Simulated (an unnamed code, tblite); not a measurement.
## A script for PbClF (GFN2-xTB)

These are simulated results from tblite 0.8.0, not measurements. The cell began as a measured structure and was relaxed with r2SCAN+rVV10 in plane waves (unnamed code). All runs are without spin polarisation.

The symmetry is P4/nmm (No. 129, tetragonal); a = 4.087 Å, c = 7.188 Å in the conventional setting, 20.01 Å³ an atom. Pb has 4 F at 2.52 Å and 5 Cl at 3.07–3.19 Å; Cl has 5 Pb at 3.07–3.19 Å and 4 F at 3.25 Å; F has 4 Pb at 2.52 Å and 4 Cl at 3.25 Å.

tblite solves periodic systems at the zone centre alone, so the script builds a cluster of 2×2×2 conventional cells (48 atoms), which folds in a coarse mesh of k points.

run.py reads:

```python
import json
from ase import Atoms
from ase.build import make_supercell
from ase.units import Bohr, GPa, Hartree
from tblite.interface import Calculator

atoms = Atoms(['Pb', 'Pb', 'Cl', 'Cl', 'F', 'F'],
              cell=[[4.08692575, 0.0, 0.0], [0.0, 4.08692575, 0.0], [0.0, 0.0, 7.18791199]],
              scaled_positions=[[0.0, 0.5, 0.205599461], [0.5, 0.0, 0.794400539], [0.0, 0.5, 0.649149017], [0.5, 0.0, 0.350850983], [0.0, 0.0, 0.0], [0.5, 0.5, 0.0]],
              pbc=True)
cluster = make_supercell(atoms, [[2, 0, 0], [0, 2, 0], [0, 0, 2]])
calc = Calculator('GFN2-xTB', cluster.numbers, cluster.positions / Bohr, lattice=cluster.cell[:] / Bohr, periodic=cluster.pbc)
calc.set('temperature', 0.02 / Hartree)
calc.set('max-iter', 150)
res = calc.singlepoint()
levels = res.get('orbital-energies') * Hartree
nv = round(res.get('orbital-occupations').sum() / 2)
cells = len(cluster) // len(atoms)
out = {'energy_per_cell': res.get('energy') * Hartree / cells, 'homo': levels[nv - 1], 'lumo': levels[nv],
       'stress': (-res.get('virial') * Hartree / cluster.get_volume() / GPa).tolist(), 'charges': res.get('charges')[:len(atoms)].tolist(), 'electrons': 2 * nv / cells}
json.dump(out, open('results.json', 'w'))
for key, value in out.items():
    print(key, value)
```

Command: `python run.py`.

The log:

```
------------------------------------------------------------
  cycle        total energy    energy error   density error
------------------------------------------------------------
      1     -185.7259485127  -1.8580462E+02   2.9751563E-01
      2     -187.2058021782  -1.4798537E+00   8.0513485E-02
      3     -187.2750170080  -6.9214830E-02   1.8071268E-02
      4     -187.2775685145  -2.5515064E-03   1.2353041E-02
      5     -187.2774545872   1.1392724E-04   9.9574097E-03
      6     -187.2806763021  -3.2217149E-03   1.1919862E-03
      7     -187.2807135208  -3.7218732E-05   4.8442179E-04
      8     -187.2806983667   1.5154125E-05   7.8231308E-04
      9     -187.2807190342  -2.0667495E-05   1.2627003E-04
     10     -187.2807195774  -5.4317695E-07   4.0078848E-06
------------------------------------------------------------

energy_per_cell -637.0209944176711
homo -13.08580279007949
lumo -7.7492429384074635
stress [[0.3514419350280251, -2.001556088825786e-06, 3.5316711029908786e-06], [-2.0015560888242397e-06, 0.35144193502812165, -3.531671111232106e-06], [3.5316711029269065e-06, -3.5316711112641175e-06, 0.36120599569587436]]
charges [0.7147560780872961, 0.7147521700658699, -0.3687650982716785, -0.36876561084206677, -0.34598981778738236, -0.3459886256546476]
electrons 36.0
```

The cycle table is in hartree for the whole cluster, and the lines after it are in eV (the energy for one cell). The printed stress is in GPa and positive in compression, and the pressure is its mean diagonal.

GFN2-xTB gives a gap of 5.34 eV. On the same cell, plane-wave PBE (unnamed code, 6×6×4 k points and the special points) gives a gap of 3.47 eV and r2SCAN a gap of 3.91 eV; on shared hosts these took about 9.2 and 21 core-seconds on the 6-atom cell. Spin-orbit coupling, left out in all these runs, can cut or reorder the gap by tenths of an eV, up to about 1 eV with Pb or Bi. xTB was fitted to molecules, so gaps, charges and pressures of solids can be far off, and the gap also depends on the size of the cluster.

The same script was run on cells scaled at fixed shape and fractional coordinates:

```
volume (Å³/atom)  energy (meV/atom)  pressure (GPa, positive in compression)  gap (eV)
           17.61               61.3                                     8.87      6.22
           18.81               15.0                                     3.81      5.76
           20.01                0.0                                     0.35      5.34
           21.21                4.6                                    -0.92      4.95
           22.41               25.9                                    -4.15      4.59
```

The pressure crosses zero near 20.3 Å³/atom, but the curve is too rough for a fit.

xTB was fitted mostly to molecules, and a small cluster samples few k points, so gaps, pressures and kinks along a curve can be far from a solid's.

Spin-orbit coupling is left out, which matters wherever the heavy atoms make up the band edges.
